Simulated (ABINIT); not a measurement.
Crystal: TaN.

```
Ta N
1.0
     0.00000    2.21132    2.21132
     2.21132    0.00000    2.21132
     2.21132    2.21132    0.00000
Ta N
1 1
Direct
  0.50000 0.50000 0.50000
  0.00000 0.00000 0.00000
```

The cell comes from a database or a generator and needn't be the stable form of this composition.

Base run:

```yaml
Program: ABINIT 10.8.3 (patched build)
Functional: WC
Potentials_or_basis: JTH PAW PBE v2.0
Cutoff: 844 eV
k_mesh: 10 × 10 × 10
Occupations: fermi-dirac, width 0.05 eV
Spin: no spin polarisation
```

Its results: band gap on the k mesh none (metal or under the smearing width); pressure -9.0 GPa.

Task: After a change of settings the same cell gave: band gap on the k mesh none (metal or under the smearing width); pressure -3.9 GPa. Which change was it?
A. functional from WC to PBEsol
B. functional from WC to BLYP
C. functional from WC to SCAN
D. functional from WC to r2SCAN

Result: D.

Caveats: the PAW data sets were made with another functional, which shifts forces and pressure a little.

Run times: 11 timed runs behind this (inputs of 2 atoms) needed 32 s to 2.4 min of wall time each (median 38 s), on one thread of Arm Neoverse V2. Of these: WC single point, 32 s; BLYP single point, 38 s; PBE single point, 38 s; r2SCAN single point, 2.4 min. This isn't a like-for-like benchmark. The hosts were shared with other jobs.
